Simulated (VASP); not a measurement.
# CuCl (R3m) in VASP: further runs

One crystal, CuCl, is run at these levels: PBE; tasks: single point.

Program: VASP 6.6.1. These are calculated values, not measurements. Logs are shortened: lines on timing, memory, paths and dates and some standing lists are left out, and cuts for length are marked.

## (1) The crystal as given

Symmetry: R3m, No. 160, trigonal system. Conventional cell: a = 3.811 Å, b = 3.811 Å, c = 9.163 Å, α = 90.00°, β = 90.00°, γ = 120.00°. Cu (site symmetry 3m) has 4 Cl at 2.31 to 2.34 Å as nearest neighbours. Cl (site symmetry 3m) is surrounded by 4 Cu at 2.31 to 2.34 Å.

The cell is a database's computed one.

## (2) Single point, PBE, collinear spin, typed start

File INCAR:

```
SYSTEM = CuCl
PREC     = Accurate       ! precision mode
ENCUT    = 520            ! plane-wave cutoff, eV
EDIFF    = 1E-6           ! SCF threshold, eV
ISMEAR   = 0              ! smearing method
SIGMA    = 0.1            ! smearing width, eV
LREAL    = .FALSE.        ! projectors in reciprocal space
LASPH    = .TRUE.         ! aspherical terms in the spheres
NELM     = 150            ! most SCF steps
ALGO     = Normal         ! electronic algorithm
ISIF     = 2              ! what is computed and relaxed
LWAVE    = .FALSE.        ! write WAVECAR
LCHARG   = .FALSE.        ! write CHGCAR
ISPIN    = 2              ! spin polarisation
MAGMOM   = 1 0            ! initial moments
LORBIT   = 11             ! projections on sites
LMAXMIX  = 4              ! l up to which the mixer works
GGA      = PE             ! functional
NBANDS   = 20             ! bands
```

File KPOINTS:

```
Automatic mesh
0
G
  6 6 6
  0 0 0
```

File POSCAR:

```
CuCl
1.0
    1.9052976451      1.1000241083      3.0543332198
   -1.9052976451      1.1000241083      3.0543332198
    0.0000000000     -2.2000482165      3.0543332198
Cu Cl
1 1
Direct
    0.0113060300      0.0113060300      0.0113060300
    0.7556926400      0.7556926400      0.7556926400
```

Potentials or basis: VASP PAW PBE potentials, release 64 (Cu, Cl).

Launch:

```console
> cat potpaw_PBE.64/Cu/POTCAR potpaw_PBE.64/Cl/POTCAR > POTCAR
> mpirun -np 1 vasp_std > vasp.out
```

OUTCAR:

```text
SYSTEM = CuCl
   PREC = Accurate
   ENCUT = 520
   EDIFF = 1E-6
   ISMEAR = 0
   LREAL = .FALSE.
   LASPH = .TRUE.
   NELM = 150
   ISIF = 2
   ISPIN = 2
   LORBIT = 11
   GGA = PE

 ion  position               nearest neighbor table
   1  0.011  0.011  0.011-   2 2.31   2 2.31   2 2.31   2 2.34
   2  0.756  0.756  0.756-   1 2.31   1 2.31   1 2.31   1 2.34

  LATTYP: Found a trigonal (rhomboedric) cell.
 ALAT       =     3.7641949435
 COS(alpha) =     0.4875972604

  Lattice vectors:

 A1 = (   1.9052976451,   1.1000241083,   3.0543332198)
 A2 = (  -1.9052976451,   1.1000241083,   3.0543332198)
 A3 = (   0.0000000000,  -2.2000482165,   3.0543332198)

Analysis of symmetry for initial positions (statically):
=====================================================================
 Subroutine PRICEL returns:
 Original cell was already a primitive cell.

 Routine SETGRP: Setting up the symmetry group for a
 trigonal (rhombohedral) supercell.

 Subroutine GETGRP returns: Found  6 space group operations
 (whereof  6 operations were pure point group operations)
 out of a pool of 12 trial point group operations.

The static configuration has the point symmetry C_3v.

Analysis of symmetry for dynamics (positions and initial velocities):
=====================================================================
 Subroutine PRICEL returns:
 Original cell was already a primitive cell.

 Routine SETGRP: Setting up the symmetry group for a
 trigonal (rhombohedral) supercell.

 Subroutine GETGRP returns: Found  6 space group operations
 (whereof  6 operations were pure point group operations)
 out of a pool of 12 trial point group operations.

The dynamic configuration has the point symmetry C_3v.

Analysis of structural, dynamic, and magnetic symmetry:
=====================================================================
 Subroutine PRICEL returns:
 Original cell was already a primitive cell.

 Routine SETGRP: Setting up the symmetry group for a
 trigonal (rhombohedral) supercell.

 Subroutine GETGRP returns: Found  6 space group operations
 (whereof  6 operations were pure point group operations)
 out of a pool of 12 trial point group operations.

The overall configuration has the point symmetry C_3v.

 Subroutine INISYM returns: Found  6 space group operations
 (whereof  6 operations are pure point group operations),
 and found     1 'primitive' translations

----------------------------------------------------------------------------------------

                                     Primitive cell

  volume of cell :      38.4090

  direct lattice vectors                    reciprocal lattice vectors
     1.905297645  1.100024108  3.054333220     0.262426189  0.151511831  0.109134567
    -1.905297645  1.100024108  3.054333220    -0.262426189  0.151511831  0.109134567
     0.000000000 -2.200048216  3.054333220     0.000000000 -0.303023662  0.109134567

  length of vectors
     3.764194944  3.764194944  3.764194943     0.322077154  0.322077154  0.322077154

  position of ions in fractional coordinates (direct lattice)
     0.011306030  0.011306030  0.011306030
     0.755692640  0.755692640  0.755692640

  ion indices of the primitive-cell ions
   primitive index   ion index
                 1           1
                 2           2

----------------------------------------------------------------------------------------

 KPOINTS: Automatic mesh

Automatic generation of k-mesh.
 Grid dimensions read from file:
 generate k-points for:    6    6    6

 Generating k-lattice:

  Cartesian coordinates                     Fractional coordinates (reciprocal lattice)
     0.043737698  0.025251972  0.018189094     0.166666667  0.000000000 -0.000000000
    -0.043737698  0.025251972  0.018189094     0.000000000  0.166666667 -0.000000000
     0.000000000 -0.050503944  0.018189094    -0.000000000 -0.000000000  0.166666667

  Length of vectors
     0.053679526  0.053679526  0.053679526

  Shift w.r.t. Gamma in fractional coordinates (k-lattice)
     0.000000000  0.000000000  0.000000000

 Subroutine IBZKPT returns following result:
 ===========================================

 Found     32 irreducible k-points:

 Following reciprocal coordinates:
            Coordinates               Weight
  0.000000  0.000000  0.000000      1.000000
  0.166667  0.000000 -0.000000      6.000000
  0.333333 -0.000000 -0.000000      6.000000
  0.500000 -0.000000 -0.000000      3.000000
  0.166667  0.166667 -0.000000      6.000000
  0.333333  0.166667 -0.000000     12.000000
[... 16 lines left out ...]
  0.500000  0.500000  0.166667      6.000000
 -0.333333  0.500000  0.166667     12.000000
 [... further k-points ...]
   k-points           NKPTS =     32   k-points in BZ     NKDIM =     32   number of bands    NBANDS=     20
   number of dos      NEDOS =    301   number of ions     NIONS =      2
   total plane-waves  NPLWV =  21952
   dimension x,y,z NGX =    28 NGY =   28 NGZ =   28
   dimension x,y,z NGXF=    56 NGYF=   56 NGZF=   56
   ions per type =               1   1
   NGX,Y,Z   is equivalent  to a cutoff of  12.37, 12.37, 12.37 a.u.
   NGXF,Y,Z  is equivalent  to a cutoff of  24.73, 24.73, 24.73 a.u.
 SYSTEM =  CuCl
   PREC   = accura    normal or accurate (medium, high low for compatibility)
   ISTART =      0    job   : 0-new  1-cont  2-samecut
   ICHARG =      2    charge: 1-file 2-atom 10-const
   ISPIN  =      2    spin polarized calculation?
   LNONCOLLINEAR =      F non collinear calculations
   LSORBIT =      F    spin-orbit coupling
   LASPH  =      T    aspherical Exc in radial PAW
   ENCUT  =  520.0 eV  38.22 Ry    6.18 a.u.   7.00  7.00  7.00*2*pi/ulx,y,z
   NELM   =    150;   NELMIN=  2; NELMDL= -5     # of ELM steps
   EDIFF  = 0.1E-05   stopping-criterion for ELM
   LREAL  =      F    real-space projection
   EDIFFG = 0.1E-04   stopping-criterion for IOM
   NSW    =      0    number of steps for IOM
   IBRION =     -1    ionic relax: 0-MD 1-quasi-New 2-CG
   NFREE  =      0    steps in history (QN), initial steepest desc. (CG)
   ISIF   =      2    stress and relaxation
   ISYM   =      2    0-nonsym 1-usesym 2-fastsym
   POTIM  = 0.5000    time-step for ionic-motion
   TEBEG  =    0.0;   TEEND  =   0.0 temperature during run
   PSTRESS=    0.0 pullay stress
   NELECT =      18.0000    total number of electrons
   NUPDOWN=      -1.0000    fix difference up-down
   EMIN   =  10.00;   EMAX   =-10.00  energy-range for DOS
   EFERMI =   0.00;   METHOD = LEGACY
   ISMEAR =     0;   SIGMA  =   0.10  broadening in eV -4-tet -1-fermi 0-gaus
   EFERMI_NEDOS =   21; number of points for ismear=-14 and -15
   IALGO  =     38    algorithm
   IMIX   =      4    mixing-type and parameters
     AMIX     =   0.40;   BMIX     =  1.00
     AMIX_MAG =   1.60;   BMIX_MAG =  1.00
  volume/ion in A,a.u.               =      19.20       129.60
  Fermi-wavevector in a.u.,A,eV,Ry     =   1.271612  2.402999 22.000596  1.616998
  Thomas-Fermi vector in A             =   2.404536
   LORBIT       =     11    0 simple, 1 ext, 2 COOP (PROOUT), +10 PAW based schemes
   GGA     = PE    functional components
   LHFCALC =     F    Hartree Fock is set to
   AEXX    =    0.0000 exact exchange contribution
   IVDW    =     0    specifies the selected vdW correction
   LEPSILON=     F    determine dielectric tensor
   LRPA    =     F    only Hartree local field effects (RPA)
 spin polarized calculation
 Gauss-broadening in eV      SIGMA  =   0.10
  energy-cutoff  :      520.00
  volume of cell :       38.41
 maximum number of plane-waves:      1054
   NGX = 13   NGY = 13   NGZ = 13

 number of electron      18.0000001 magnetization       0.0002663

 number of electron      18.0000001 magnetization      -0.0000300

 Free energy of the ion-electron system (eV)
  ---------------------------------------------------
  ext. energy  EPLUGINS =         0.00000000
  ---------------------------------------------------
  free energy    TOTEN  =        -6.33029145 eV

  energy without entropy =       -6.33029131  energy(sigma->0) =       -6.33029138

 E-fermi :   4.5178     XC(G=0):  -9.5682

 val. band max:        4.2189727441   @ k =   0.0000   0.0000   0.0000
 cond. band min:       4.8053681780   @ k =   0.0000   0.0000   0.0000
 fundamental gap:      0.5863954339
 Fermi energy:         4.5178180102

 spin component 1

 k-point     1 :       0.0000    0.0000    0.0000
  band No.  band energies     occupation
      1     -12.9982      1.00000
      2      -0.9244      1.00000
      3      -0.9244      1.00000
      4      -0.7628      1.00000
      5       2.6178      1.00000
      6       2.6178      1.00000
[... 12 lines left out ...]
     19      18.9293      0.00000
     20      21.6706      0.00000
[... 507 lines left out ...]
 k-point    24 :      -0.3333    0.5000    0.1667
  band No.  band energies     occupation
      1     -12.3555      1.00000
      2      -2.2552      1.00000
      3      -1.4480      1.00000
      4      -1.0499      1.00000
      5       2.4254      1.00000
      6       2.5549      1.00000
[... 12 lines left out ...]
     19      23.2157      0.00000
     20      25.0944      0.00000

 [... further k-points ...]

 spin component 2

 k-point     1 :       0.0000    0.0000    0.0000
  band No.  band energies     occupation
      1     -12.9983      1.00000
      2      -0.9244      1.00000
      3      -0.9244      1.00000
      4      -0.7628      1.00000
      5       2.6178      1.00000
      6       2.6178      1.00000
[... 12 lines left out ...]
     19      18.9293      0.00000
     20      21.6705      0.00000
[... 507 lines left out ...]
 k-point    24 :      -0.3333    0.5000    0.1667
  band No.  band energies     occupation
      1     -12.3555      1.00000
      2      -2.2552      1.00000
      3      -1.4480      1.00000
      4      -1.0500      1.00000
      5       2.4254      1.00000
      6       2.5549      1.00000
[... 12 lines left out ...]
     19      23.2157      0.00000
     20      25.0944      0.00000

 [... further k-points ...]
[... 5 lines left out ...]
  --------------------------------------------------------------------------------------
  -------------------------------------------------------------------------------------
  Total        0.4901826      0.4901826      0.5431442      0.0000000      0.0000000      0.0000000
  in kB       20.4472920     20.4472920     22.6565107      0.0000000      0.0000000      0.0000000
  external PRESSURE =      21.1836982 kB  Pullay stress =       0.0000000 kB

 VOLUME and BASIS-vectors are now :
 -----------------------------------------------------------------------------
  energy-cutoff  :      520.00
  volume of cell :       38.41
      direct lattice vectors                 reciprocal lattice vectors
     1.905297645  1.100024108  3.054333220     0.262426189  0.151511831  0.109134567
    -1.905297645  1.100024108  3.054333220    -0.262426189  0.151511831  0.109134567
     0.000000000 -2.200048216  3.054333220     0.000000000 -0.303023662  0.109134567

 POSITION                                       TOTAL-FORCE (eV/Angst)
 -----------------------------------------------------------------------------------
      0.00000      0.00000      0.10360         0.000000     -0.000000     -0.019330
      0.00000      0.00000      6.92441         0.000000      0.000000      0.019330
 -----------------------------------------------------------------------------------
    total drift:                               -0.000000      0.000000      0.000773

  FREE ENERGIE OF THE ION-ELECTRON SYSTEM (eV)
  ---------------------------------------------------
  free  energy   TOTEN  =        -6.3302914499 eV

  energy  without entropy=       -6.3302913136  energy(sigma->0) =       -6.33029138

 total charge

# of ion       s       p       d       tot
------------------------------------------
    1        0.284   0.272   9.386   9.942
    2        1.585   3.512   0.000   5.097
--------------------------------------------------
tot          1.870   3.784   9.386  15.040

 magnetization (x)

# of ion       s       p       d       tot
------------------------------------------
    1        0.000   0.000  -0.000  -0.000
    2       -0.000  -0.000   0.000  -0.000
--------------------------------------------------
tot          0.000  -0.000  -0.000  -0.000
```

It took 28 s on 1 thread of Intel Xeon Platinum 8488C (Sapphire Rapids), shared host; peak memory 0.19 GiB.

What came out:

```
Free energy                                           : -6.3303 eV
Pressure                                              : 2.1 GPa
Largest force                                         : 0.019 eV/Å
Band gap on the k mesh                                : 0.59 eV, direct
Net moment                                            : 0.00 μB per cell
Valence electrons inside the program's atomic spheres : Cu 9.94; Cl 5.10
```

Forces in eV/Å, atoms in the order of the input:
```
Cu   0.000  0.000 -0.019
Cl   0.000  0.000  0.019
```

Stress tensor (GPa, compression positive):
```
2.04 0.00 0.00
0.00 2.04 0.00
0.00 0.00 2.27
```

## (3) Single point, PBE

This run uses another cell than the first one, of 19.95 Å³/atom, 1.039 times its volume.

File INCAR:

```
PREC     = Accurate       # precision mode
ENCUT    = 520            # plane-wave cutoff, eV
EDIFF    = 1E-6           # SCF threshold, eV
ISMEAR   = 0              # smearing method
SIGMA    = 0.02           # smearing width, eV
LREAL    = False          # projectors in reciprocal space
LASPH    = True           # aspherical terms in the spheres
NELM     = 80             # most SCF steps
ALGO     = Normal         # electronic algorithm
ISIF     = 2              # what is computed and relaxed
LWAVE    = False          # write WAVECAR
LCHARG   = False          # write CHGCAR
GGA      = PE             # functional
NBANDS   = 16             # bands
```

File KPOINTS:

```
Automatic mesh
0
Gamma
  12 12 12
```

File POSCAR:

```
CuCl
1.0
    1.9179250171      1.1073145249      3.1315826468
   -1.9179250171      1.1073145249      3.1315826468
    0.0000000000     -2.2146290498      3.1315826469
Cu Cl
1 1
Direct
    0.0085319850      0.0085319850      0.0085319850
    0.7584666850      0.7584666850      0.7584666850
```

Potentials or basis: VASP PAW PBE potentials, release 64 (Cu, Cl).

Launch:

```console
> cat potpaw_PBE.64/Cu/POTCAR potpaw_PBE.64/Cl/POTCAR > POTCAR
> mpirun -np 1 vasp_std > vasp.out
```

Wall time 1.7 min (1 thread of Intel Xeon Platinum 8488C (Sapphire Rapids), shared host); peak memory 0.25 GiB.

It converged, with:

```yaml
Free_energy: -6.3429 eV
Pressure: 0.1 GPa
Band_gap_on_the_k_mesh: 0.53 eV, direct
```

Levels at points of the mesh, in eV from the valence-band top:
```
           k point  band 7  band 8  band 9  band 10  band 11  band 12
(0.00, 0.00, 0.00)    0.00    0.00    0.00     0.53     6.75     6.75
(0.50, 0.00, 0.00)   -1.33   -0.55   -0.55     2.89     6.77     7.18
(0.50, 0.50, 0.00)   -1.27   -1.08   -1.08     3.45     4.47     8.73
(0.50, 0.50, 0.50)   -1.33   -0.55   -0.55     2.89     6.77     7.18
```

A k mesh can miss the band edges.
